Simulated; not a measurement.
## TiH$_{2}$: course of a relaxation

Level of theory: DFT PBE, scalar-relativistic, plane waves, PAW. (420 eV cutoff, 18×18×18 k-mesh, Gaussian smearing of 0.10 eV, no spin polarisation)

What was changed: relaxed at 5 GPa.

Other phases may be more stable at this pressure.

Input:

```yaml
crystal:
  lattice:
    - [-1.5845158742, 1.5845158742, 2.0757913256]
    - [1.5845158742, -1.5845158742, 2.0757913256]
    - [1.5845158742, 1.5845158742, -2.0757913256]
  atoms:
    - { symbol: Ti, position: [0.0, 0.0, 0.0] }
    - { symbol: H, position: [0.25, 0.75, 0.5] }
    - { symbol: H, position: [0.75, 0.25, 0.5] }
basis:
  ecutwfc: 420
kpoints:
  mp_grid: { grid: [18, 18, 18] }
hamiltonian:
  xc: pbe
scf:
  occupations: { method: gaussian, width: 0.1 }
output:
  forces: true
  stress: true
  eigenvalues: true
relax:
  adjacent_minimum: "off"
  f_tol: 0.008
  max_steps: 50
  cell: { stress_tol: 0.08, p_target: 5.0 }
```

F is the free energy. Steps run on the plane waves of an earlier cell, but the last one, and at times one on the way, on a freshly chosen basis, so a repeated geometry can differ a little in energy. The relaxation lowers the enthalpy F + PV at the target pressure, so F itself can rise.

Steps:

```
step F − F(1) (eV) largest force component (eV/Å) V (Å³/atom) P (GPa)
   1         0.0000                           0.000        6.949     5.10
   2        -0.0005                           0.000        6.954     4.96
   3        -0.0002                           0.000        6.950     5.01
   4        -0.0002                           0.000        6.950     5.01
```

Relaxed structure:

```
CELL_PARAMETERS angstrom
-1.58767 1.58767 2.06793
1.58767 -1.58767 2.06793
1.58767 1.58767 -2.06793
ATOMIC_POSITIONS crystal
Ti 0.00000 0.00000 0.00000
H 0.25000 0.75000 0.50000
H 0.75000 0.25000 0.50000
```

Symmetry: I4/mmm, No. 139, tetragonal system. Conventional cell: a = 3.175 Å, b = 3.175 Å, c = 4.136 Å, α = 90.00°, β = 90.00°, γ = 90.00°. Ti (site symmetry 4/mmm) is surrounded by 8 H at 1.89 Å. Around H (site symmetry -4m2) lie 4 Ti at 1.89 Å and 2 H at 2.07 Å.

The run converged. The run took of the order of 20 core-seconds.